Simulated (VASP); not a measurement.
# BN in VASP: one cell, several levels of theory

Aim: gap, levels, forces and stress of zincblende BN at fixed geometry. Runs: HSE06, PBE0. The results are then set beside those of the unnamed code for the same cell.

Program: VASP 6.6.1. PAW datasets, plane waves. (Simulation; spin polarisation is off.)

**What was measured.**

The values concern zinc-blende BN, $F\bar{4}3m$. X-ray diffraction on micron-sized single crystals at 295 K and ambient pressure gives $a = 3.6152 \pm 0.0002$ Å [1]. Powder diffraction on material grown at high pressure and temperature gives $3.616 \pm 0.002$ Å [2], in agreement. Zero-point motion expands this light, stiff lattice by roughly 0.01 Å, and warming to room temperature adds much less, so a static calculation should come out smaller by about that amount.

Compression of single crystals in a diamond anvil cell at 295 K, fitted with the Vinet form, gives $B_0 = 395 \pm 2$ GPa and $B_0' = 3.62 \pm 0.05$ [1]. These uncertainties belong to the fit; the absolute accuracy depends mainly on the ruby pressure standard, here the H2005 scale [1]. Brillouin scattering, quoted from earlier work, gives $400 \pm 20$ GPa [1], a looser check that is independent of that scale. Zero-point motion softens the crystal, so the static bulk modulus is higher by a few percent.

The zone-centre TO mode lies at $1053.93 \pm 0.10$ cm$^{-1}$ at room temperature, a Raman value quoted from earlier work [1]. A mixed-phase film about 20 nm thick on diamond shows it near 1053 cm$^{-1}$ [3]. The TO mode Grüneisen parameter, averaged over isotherms from 300 to 723 K, is $1.257 \pm 0.005$ [1].

Two energies associated with LO phonons are not zone-centre frequencies. Electron energy loss without momentum resolution gives 143 meV at room temperature [4]. Phonon replicas of the PF-1 defect emission at 150 K are spaced by $141 \pm 6$ meV, assigned to the LO mode with the help of a calculated phonon density of states [4]. The usual zone-centre LO energy is near 160 meV, so both are better compared with the density of states.

X-ray absorption peaks, quoted from earlier work, lie at 194.5 and 198.0 eV for the B K-edge and at 406.0, 409.0 and 411.0 eV for the N K-edge [2]. Their separations test a core-hole calculation more directly than the absolute energies, which also depend on edge alignment.

Sources

[1] "Equation of state of cubic boron nitride at high pressures and temperatures" (2007, arXiv:cond-mat/0702656)
[2] "Cubic boron nitride: an experimental and theoretical ELNES study" (2001, arXiv:cond-mat/0101290)
[3] "Structural, optical, and thermal properties of BN thin films grown on diamond via pulsed laser deposition" (2023, arXiv:2305.13306)
[4] "Cubic BN optical gap and intragap optically active defects" (2018, arXiv:1806.11446)

The values used for the comparison:

From a printed reference work, monograph, for a bulk crystal of BN at 300 K: band gap 6.4 eV (indirect).

The results are compared with them further down.

## (1) Starting point

The cell comes from an earlier relaxation with r2SCAN in another program.

It is cubic, F-43m (No. 216); conventional cell a = 3.610 Å, 5.88 Å³ an atom. Around B lie 4 N at 1.56 Å; around N lie 4 B at 1.56 Å.

As a file:

Space group F-43m (No. 216). a = 3.610 Å, b = 3.610 Å, c = 3.610 Å, α = 90.00°, β = 90.00°, γ = 90.00°
```json
{"atom": "B", "site": "4a", "symmetry": "-43m", "x": "0.0000", "y": "0.0000", "z": "0.0000"}
{"atom": "N", "site": "4d", "symmetry": "-43m", "x": "0.2500", "y": "0.2500", "z": "0.7500"}
```

## (2) Single point with HSE06

A PBE run in the same folder leaves the orbitals that the hybrid reads.

Input file INCAR (PBE start):

```
ENCUT = 520.000000
SIGMA = 0.010000
EDIFF = 1.00e-05
GGA = PE
PREC = Accurate
ISMEAR = 0
NBANDS = 11
NELM = 120
LASPH = .TRUE.
LCHARG = .FALSE.
LWAVE = .TRUE.
LREAL = .FALSE.
```

Input file INCAR:

```
AEXX = 0.250000
ENCUT = 520.000000
HFSCREEN = 0.207900
SIGMA = 0.010000
EDIFF = 1.00e-07
ALGO = Normal
GGA = PE
PREC = Accurate
PRECFOCK = Fast
IBRION = -1
ISIF = 2
ISMEAR = 0
ISTART = 1
NBANDS = 11
NELM = 120
NSW = 0
LASPH = .TRUE.
LCHARG = .FALSE.
LHFCALC = .TRUE.
LWAVE = .FALSE.
LREAL = .FALSE.
```

Input file KPOINTS:

```
KPOINTS created by Atomic Simulation Environment
0
Gamma
8 8 8
0 0 0
```

Input file KPOINTS_OPT:

```
special points
6
Reciprocal
0.0000000000 0.0000000000 0.0000000000 1
0.5000000000 0.0000000000 0.5000000000 1
0.5000000000 0.2500000000 0.7500000000 1
0.3750000000 0.3750000000 0.7500000000 1
0.5000000000 0.5000000000 0.5000000000 1
0.6250000000 0.2500000000 0.6250000000 1
```

Input file POSCAR:

```
B  N
 1.0000000000000000
     0.0000000000000000    1.8048254637186480    1.8048254637186480
     1.8048254637186480   -0.0000000000000000    1.8048254637186480
     1.8048254637186480    1.8048254637186480    0.0000000000000000
 B   N
   1   1
Cartesian
  0.0000000000000000  0.0000000000000000 -0.0000000000000000
  0.9024127318593240  0.9024127318593240  0.9024127318593240
```

Potentials: the recommended PBE PAW datasets, 8 valence electrons in the neutral cell.

The run is started by

```console
$ mpirun -np 1 vasp_std
```

The files below are those of the last stage.

Printed to the terminal (iteration lines stand in OSZICAR):

```text
POSCAR found type information on POSCAR B N
 POSCAR found :  2 types and       2 ions
 LDA part: xc-table for (Slater+PW92), standard interpolation
 found WAVECAR, reading the header
 POSCAR, INCAR and KPOINTS ok, starting setup
 FFT: planning ... GRIDC
 FFT: planning ... GRID_SOFT
 FFT: planning ... GRID
 reading WAVECAR
 the WAVECAR file was read successfully
 initial charge from wavefunction
 entering main loop
 Start KPOINTS_OPT (optional k-point list driver)
k-point batch [1-6\6]
```

OSZICAR:

```text
N       E                     dE             d eps       ncg     rms          rms(c)
DAV:   1    -0.203274429510E+02   -0.20327E+02   -0.26613E-01   683   0.420E+00    0.469E-01
DAV:   2    -0.203280196759E+02   -0.57672E-03   -0.15453E-03   713   0.382E-01    0.296E-01
DAV:   3    -0.203275080224E+02    0.51165E-03   -0.38504E-04   695   0.131E-01    0.167E-01
DAV:   4    -0.203273760375E+02    0.13198E-03   -0.10846E-04   689   0.747E-02    0.930E-02
DAV:   5    -0.203273367690E+02    0.39269E-04   -0.23947E-05   719   0.402E-02    0.505E-02
DAV:   6    -0.203273252234E+02    0.11546E-04   -0.65842E-06   716   0.217E-02    0.274E-02
DAV:   7    -0.203273220004E+02    0.32230E-05   -0.16157E-06   734   0.110E-02    0.152E-02
DAV:   8    -0.203273210289E+02    0.97151E-06   -0.45648E-07   728   0.591E-03    0.854E-03
DAV:   9    -0.203273207351E+02    0.29377E-06   -0.12909E-07   647   0.319E-03    0.488E-03
DAV:  10    -0.203273206591E+02    0.76048E-07   -0.37656E-08   340   0.181E-03
   1 F= -.20327321E+02 E0= -.20327321E+02  d E =-.377328E-47
       N       E                     dE             ncg
DAV:   1     0.325084716593E+03   -0.23258E+04      132
DAV:   2     0.126404801926E+03   -0.19868E+03      160
DAV:   3     0.120874908096E+03   -0.55299E+01      156
DAV:   4     0.120837875116E+03   -0.37033E-01      153
DAV:   5     0.120837826308E+03   -0.48808E-04      159
DAV:   6     0.120837826245E+03   -0.62530E-07      153
```

The lines after F= are the extra pass for the points of KPOINTS_OPT, at fixed density; their E is not a total energy.

OUTCAR, selected sections:

```text
k-points           NKPTS =     29   k-points in BZ     NKDIM =    512   number of bands    NBANDS=     11

   NELECT =       8.0000    total number of electrons

   dimension x,y,z NGX =    20 NGY =   20 NGZ =   20
   dimension x,y,z NGXF=    40 NGYF=   40 NGZF=   40

  energy-cutoff  :      520.00
  volume of cell :       11.76
      direct lattice vectors                 reciprocal lattice vectors
     0.000000000  1.804825464  1.804825464    -0.277035098  0.277035098  0.277035098
     1.804825464  0.000000000  1.804825464     0.277035098 -0.277035098  0.277035098
     1.804825464  1.804825464  0.000000000     0.277035098  0.277035098 -0.277035098

 k-points in reciprocal lattice and weights: KPOINTS created by Atomic Simulation Env
   0.00000000  0.00000000  0.00000000       0.002
   0.12500000  0.00000000  0.00000000       0.016
   0.25000000  0.00000000  0.00000000       0.016
   0.37500000  0.00000000  0.00000000       0.016
   0.50000000  0.00000000  0.00000000       0.008
   0.12500000  0.12500000  0.00000000       0.012
   0.25000000  0.12500000  0.00000000       0.047
   0.37500000  0.12500000  0.00000000       0.047
[... 21 more k-points ...]

 E-fermi :   6.6981

 k-point     1 :       0.0000    0.0000    0.0000
  band No.  band energies     occupation
      1     -15.5593      2.00000
      2       6.5987      2.00000
      3       6.5987      2.00000
      4       6.5987      2.00000
      5      17.1731      0.00000
      6      17.1731      0.00000
      7      17.1731      0.00000
      8      18.8034      0.00000
      9      33.4152      0.00000
     10      36.4120      0.00000
     11      36.4120      0.00000

 k-point     2 :       0.1250    0.0000    0.0000
  band No.  band energies     occupation
      1     -15.1494      2.00000
      2       4.5692      2.00000
      3       6.1914      2.00000
      4       6.1915      2.00000
      5      17.5311      0.00000
      6      17.7897      0.00000
      7      17.7897      0.00000
      8      20.1018      0.00000
      9      32.8931      0.00000
     10      33.1556      0.00000
     11      33.1556      0.00000

 k-point     3 :       0.2500    0.0000    0.0000
  band No.  band energies     occupation
      1     -13.9601      2.00000
      2       0.6213      2.00000
      3       5.3796      2.00000
      4       5.3796      2.00000
      5      17.9944      0.00000
      6      18.8035      0.00000
      7      18.8035      0.00000
      8      22.3080      0.00000
      9      32.0144      0.00000
     10      32.1050      0.00000
     11      32.1050      0.00000

 k-point     4 :       0.3750    0.0000    0.0000
  band No.  band energies     occupation
      1     -12.2072      2.00000
      2      -3.1602      2.00000
      3       4.7253      2.00000
      4       4.7253      2.00000
      5      18.3643      0.00000
      6      19.1529      0.00000
      7      19.1529      0.00000
      8      23.6356      0.00000
      9      31.9283      0.00000
     10      33.8262      0.00000
     11      33.8262      0.00000

 k-point     5 :       0.5000    0.0000    0.0000
  band No.  band energies     occupation
      1     -11.0135      2.00000
      2      -5.0740      2.00000
      3       4.4864      2.00000
      4       4.4864      2.00000
      5      18.5017      0.00000
      6      19.1342      0.00000
      7      19.1342      0.00000
      8      24.0182      0.00000
      9      32.2264      0.00000
     10      35.8069      0.00000
     11      35.8769      0.00000

 k-point     6 :       0.1250    0.1250    0.0000
  band No.  band energies     occupation
      1     -15.0133      2.00000
      2       5.2290      2.00000
      3       5.4072      2.00000
      4       5.4072      2.00000
      5      16.4189      0.00000
      6      18.8226      0.00000
      7      18.8226      0.00000
      8      20.0697      0.00000
      9      29.2422      0.00000
     10      34.6857      0.00000
     11      37.1514      0.00000

 k-point     7 :       0.2500    0.1250    0.0000
  band No.  band energies     occupation
      1     -14.0838      2.00000
      2       1.9983      2.00000
      3       4.4513      2.00000
      4       5.0346      2.00000
      5      16.5989      0.00000
      6      19.7175      0.00000
      7      20.1983      0.00000
      8      21.3304      0.00000
      9      27.9980      0.00000
     10      34.8794      0.00000
     11      35.6037      0.00000

[... the tables of k-points 8 to 29 left out ...]

  Total       -0.2873505     -0.2873505     -0.2873505     -0.0000000     -0.0000000      0.0000000
  in kB      -39.1549785    -39.1549785    -39.1549785     -0.0000000     -0.0000000      0.0000000
  external PRESSURE =     -39.1549785 kB  Pullay stress =       0.0000000 kB

 POSITION                                       TOTAL-FORCE (eV/Angst)
 -----------------------------------------------------------------------------------
      0.00000      0.00000      0.00000         0.000000     -0.000000      0.000000
      0.90241      0.90241      0.90241        -0.000000      0.000000     -0.000000
 -----------------------------------------------------------------------------------
    total drift:                                0.000001     -0.000001      0.000000

  FREE ENERGIE OF THE ION-ELECTRON SYSTEM (eV)
  ---------------------------------------------------
  free  energy   TOTEN  =       -20.3273206591 eV

  energy  without entropy=      -20.3273206591  energy(sigma->0) =      -20.32732066
```

Hardware: 1 MPI rank of Intel Xeon Platinum 8488C, shared host.

The levels at the points of KPOINTS_OPT are read from vasprun.xml.

Band energies at the special points (eV, zero at the top of v, the last band that the electrons fill by count):

```tsv
point	v−1	v	c	c+1
Γ	0.00	0.00	10.57	10.57
X	-5.34	-5.34	5.78	10.76
W	-7.57	-7.01	11.25	15.42
K	-8.30	-4.43	8.38	14.75
L	-2.11	-2.11	11.90	12.54
U	-8.30	-4.43	8.38	14.75
```

The HSE06 gap is 5.78 eV and indirect (Γ to X), with 10.57 eV as the least direct one. Pressure: -3.92 GPa; the forces vanish within 0.01 eV/Å.

## (3) Single point with PBE0

A PBE run in the same folder leaves the orbitals that the hybrid reads.

INCAR (PBE start) is that of step 2.

INCAR, as its differences from that of step 2:

```diff
@@ -2,3 +2,2 @@
 ENCUT = 520.000000
-HFSCREEN = 0.207900
 SIGMA = 0.010000
@@ -21 +20,2 @@
 LREAL = .FALSE.
+HFRCUT = -1
```

KPOINTS is that of step 2.

KPOINTS_OPT is that of step 2.

POSCAR is that of step 2.

The run is started by

```console
$ mpirun -np 1 vasp_std
```

The files below are those of the last stage.

Standard output, without the iteration lines:

```text
POSCAR found type information on POSCAR B N
 POSCAR found :  2 types and       2 ions
 LDA part: xc-table for (Slater+PW92), standard interpolation
 found WAVECAR, reading the header
 POSCAR, INCAR and KPOINTS ok, starting setup
 FFT: planning ... GRIDC
 FFT: planning ... GRID_SOFT
 FFT: planning ... GRID
 HFRCUT set to (new)   11.2851064173595
 reading WAVECAR
 the WAVECAR file was read successfully
 initial charge from wavefunction
 entering main loop
 Start KPOINTS_OPT (optional k-point list driver)
k-point batch [1-6\6]
```

OSZICAR:

```text
N       E                     dE             d eps       ncg     rms          rms(c)
DAV:   1    -0.212753191037E+02   -0.21275E+02   -0.26340E-01   677   0.412E+00    0.467E-01
DAV:   2    -0.212764874951E+02   -0.11684E-02   -0.21235E-03   716   0.405E-01    0.302E-01
DAV:   3    -0.212759754610E+02    0.51203E-03   -0.41859E-04   695   0.138E-01    0.172E-01
DAV:   4    -0.212758505758E+02    0.12489E-03   -0.12982E-04   689   0.766E-02    0.970E-02
DAV:   5    -0.212758134313E+02    0.37145E-04   -0.24545E-05   719   0.397E-02    0.533E-02
DAV:   6    -0.212758021058E+02    0.11325E-04   -0.69614E-06   719   0.223E-02    0.288E-02
DAV:   7    -0.212757988490E+02    0.32568E-05   -0.17359E-06   731   0.115E-02    0.158E-02
DAV:   8    -0.212757978692E+02    0.97984E-06   -0.43195E-07   728   0.582E-03    0.885E-03
DAV:   9    -0.212757975818E+02    0.28740E-06   -0.12999E-07   636   0.318E-03    0.504E-03
DAV:  10    -0.212757975050E+02    0.76747E-07   -0.39000E-08   337   0.182E-03
   1 F= -.21275798E+02 E0= -.21275798E+02  d E =-.167361-118
       N       E                     dE             ncg
DAV:   1     0.307654200221E+03   -0.23433E+04      132
DAV:   2     0.106726108184E+03   -0.20093E+03      152
DAV:   3     0.101180266794E+03   -0.55458E+01      156
DAV:   4     0.101143162974E+03   -0.37104E-01      153
DAV:   5     0.101143116478E+03   -0.46495E-04      159
DAV:   6     0.101143116418E+03   -0.59983E-07      153
```

OUTCAR, selected sections:

```text
k-points           NKPTS =     29   k-points in BZ     NKDIM =    512   number of bands    NBANDS=     11

   NELECT =       8.0000    total number of electrons

   dimension x,y,z NGX =    20 NGY =   20 NGZ =   20
   dimension x,y,z NGXF=    40 NGYF=   40 NGZF=   40

  energy-cutoff  :      520.00
  volume of cell :       11.76
      direct lattice vectors                 reciprocal lattice vectors
     0.000000000  1.804825464  1.804825464    -0.277035098  0.277035098  0.277035098
     1.804825464  0.000000000  1.804825464     0.277035098 -0.277035098  0.277035098
     1.804825464  1.804825464  0.000000000     0.277035098  0.277035098 -0.277035098

 k-points in reciprocal lattice and weights: KPOINTS created by Atomic Simulation Env
   0.00000000  0.00000000  0.00000000       0.002
   0.12500000  0.00000000  0.00000000       0.016
   0.25000000  0.00000000  0.00000000       0.016
   0.37500000  0.00000000  0.00000000       0.016
   0.50000000  0.00000000  0.00000000       0.008
   0.12500000  0.12500000  0.00000000       0.012
   0.25000000  0.12500000  0.00000000       0.047
   0.37500000  0.12500000  0.00000000       0.047
[... 21 more k-points ...]

 E-fermi :   6.3769

 k-point     1 :       0.0000    0.0000    0.0000
  band No.  band energies     occupation
      1     -15.9808      2.00000
      2       6.2147      2.00000
      3       6.2147      2.00000
      4       6.2147      2.00000
      5      17.5534      0.00000
      6      17.5534      0.00000
      7      17.5534      0.00000
      8      19.1989      0.00000
      9      33.8163      0.00000
     10      36.8231      0.00000
     11      36.8231      0.00000

 k-point     2 :       0.1250    0.0000    0.0000
  band No.  band energies     occupation
      1     -15.5719      2.00000
      2       4.1722      2.00000
      3       5.8042      2.00000
      4       5.8042      2.00000
      5      17.9172      0.00000
      6      18.1746      0.00000
      7      18.1746      0.00000
      8      20.5010      0.00000
      9      33.2942      0.00000
     10      33.5669      0.00000
     11      33.5669      0.00000

 k-point     3 :       0.2500    0.0000    0.0000
  band No.  band energies     occupation
      1     -14.3814      2.00000
      2       0.2052      2.00000
      3       4.9865      2.00000
      4       4.9865      2.00000
      5      18.3853      0.00000
      6      19.1952      0.00000
      7      19.1952      0.00000
      8      22.7142      0.00000
      9      32.4164      0.00000
     10      32.5167      0.00000
     11      32.5167      0.00000

 k-point     4 :       0.3750    0.0000    0.0000
  band No.  band energies     occupation
      1     -12.6276      2.00000
      2      -3.5825      2.00000
      3       4.3292      2.00000
      4       4.3293      2.00000
      5      18.7575      0.00000
      6      19.5460      0.00000
      7      19.5460      0.00000
      8      24.0420      0.00000
      9      32.3303      0.00000
     10      34.2382      0.00000
     11      34.2382      0.00000

 k-point     5 :       0.5000    0.0000    0.0000
  band No.  band energies     occupation
      1     -11.4324      2.00000
      2      -5.5002      2.00000
      3       4.0905      2.00000
      4       4.0905      2.00000
      5      18.8959      0.00000
      6      19.5272      0.00000
      7      19.5272      0.00000
      8      24.4246      0.00000
      9      32.6275      0.00000
     10      36.2178      0.00000
     11      36.2844      0.00000

 k-point     6 :       0.1250    0.1250    0.0000
  band No.  band energies     occupation
      1     -15.4362      2.00000
      2       4.8351      2.00000
      3       5.0157      2.00000
      4       5.0157      2.00000
      5      16.8002      0.00000
      6      19.2123      0.00000
      7      19.2123      0.00000
      8      20.4690      0.00000
      9      29.6479      0.00000
     10      35.0898      0.00000
     11      37.5636      0.00000

 k-point     7 :       0.2500    0.1250    0.0000
  band No.  band energies     occupation
      1     -14.5059      2.00000
      2       1.5882      2.00000
      3       4.0545      2.00000
      4       4.6401      2.00000
      5      16.9850      0.00000
      6      20.1128      0.00000
      7      20.5946      0.00000
      8      21.7326      0.00000
      9      28.4038      0.00000
     10      35.2845      0.00000
     11      36.0168      0.00000

[... the tables of k-points 8 to 29 left out ...]

  Total       -0.2815161     -0.2815161     -0.2815161      0.0000000      0.0000000     -0.0000000
  in kB      -38.3599663    -38.3599663    -38.3599663      0.0000000      0.0000000     -0.0000000
  external PRESSURE =     -38.3599663 kB  Pullay stress =       0.0000000 kB

 POSITION                                       TOTAL-FORCE (eV/Angst)
 -----------------------------------------------------------------------------------
      0.00000      0.00000      0.00000        -0.000000     -0.000000     -0.000000
      0.90241      0.90241      0.90241         0.000000      0.000000      0.000000
 -----------------------------------------------------------------------------------
    total drift:                                0.000001     -0.000001      0.000000

  FREE ENERGIE OF THE ION-ELECTRON SYSTEM (eV)
  ---------------------------------------------------
  free  energy   TOTEN  =       -21.2757975050 eV

  energy  without entropy=      -21.2757975050  energy(sigma->0) =      -21.27579751
```

Hardware: 1 MPI rank of Intel Xeon Platinum 8488C, shared host.

The levels at the points of KPOINTS_OPT are read from vasprun.xml.

Levels at the named points, in eV from the top of band v (v: the last filled band by count, c: the next):

```tsv
point	v−1	v	c	c+1
Γ	0.00	0.00	11.34	11.34
X	-5.35	-5.35	6.54	11.53
W	-7.61	-7.05	12.04	16.21
K	-8.34	-4.45	9.15	15.54
L	-2.12	-2.12	12.68	13.31
U	-8.34	-4.45	9.15	15.54
```

The PBE0 gap is 6.54 eV and indirect (Γ to X), with 11.34 eV as the least direct one. Pressure: -3.84 GPa; the forces vanish within 0.01 eV/Å.

## (4) Summary

| level | gap (eV) | pressure (GPa) | unnamed code: gap (eV) | unnamed code: pressure (GPa) |
| --- | --- | --- | --- | --- |
| HSE06 | 5.78 | -3.92 | 5.79 | – |
| PBE0 | 6.54 | -3.84 | 6.56 | – |

In words: The gap runs from 5.78 eV (HSE06) to 6.54 eV (PBE0). A measured gap is 6.4 eV (indirect; 300 K; a printed reference work, monograph). The misses are: HSE06 -0.62, PBE0 +0.14 eV; PBE0 comes nearest. The calculation is for fixed nuclei; the measurement holds lattice motion too. The two programs agree on the gap within 0.02 eV, far less than the spread between functionals. Each program uses its own PAW datasets and cutoff.
